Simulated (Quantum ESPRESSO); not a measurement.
The system is InRh.

```xyz
2
Lattice="3.1960 0.0000 0.0000 0.0000 3.1960 0.0000 0.0000 0.0000 3.1960" Properties=species:S:1:pos:R:3 pbc="T T T"
In    1.5980    1.5980    1.5980
Rh    0.0000    0.0000    0.0000
```

Base run:

```yaml
Program: Quantum ESPRESSO 7.5
Functional: PBEsol
Potentials_or_basis: PseudoDojo 0.4 FR PBEsol standard
Cutoff: 1197 eV
Density_cutoff: 4789 eV
k_mesh: 8 × 8 × 8
Occupations: fermi-dirac, width 0.05 eV
Spin: spin-orbit coupling, no magnetisation
```

Its results: band gap on the k mesh none (metal or under the smearing width); pressure -0.4 GPa.

Task: The run is repeated on the same cell with these changes: potentials or basis from PseudoDojo 0.4 FR PBEsol standard to GBRV 1.5 PBEsol; cutoff from 1197 eV to 762 eV; density cutoff from 4789 eV to 6095 eV; spin from spin-orbit coupling, no magnetisation to no spin polarisation; valence electrons from 30 to 28. What comes out?

Result: Band gap on the k mesh none (metal or under the smearing width); pressure -1.8 GPa.

Caveats: some levels on the path didn't converge (some runs); spin-orbit coupling is left out, which moves the levels of the heavy elements (some runs).

Wall time of the runs with 2 atoms in the input: PBEsol band structure, 49 s on 2 MPI ranks of Arm Neoverse N1; PBEsol band structure with spin-orbit coupling, 3.9 min on 2 MPI ranks of Arm Neoverse V2. This isn't a like-for-like benchmark. The hosts were shared with other jobs.
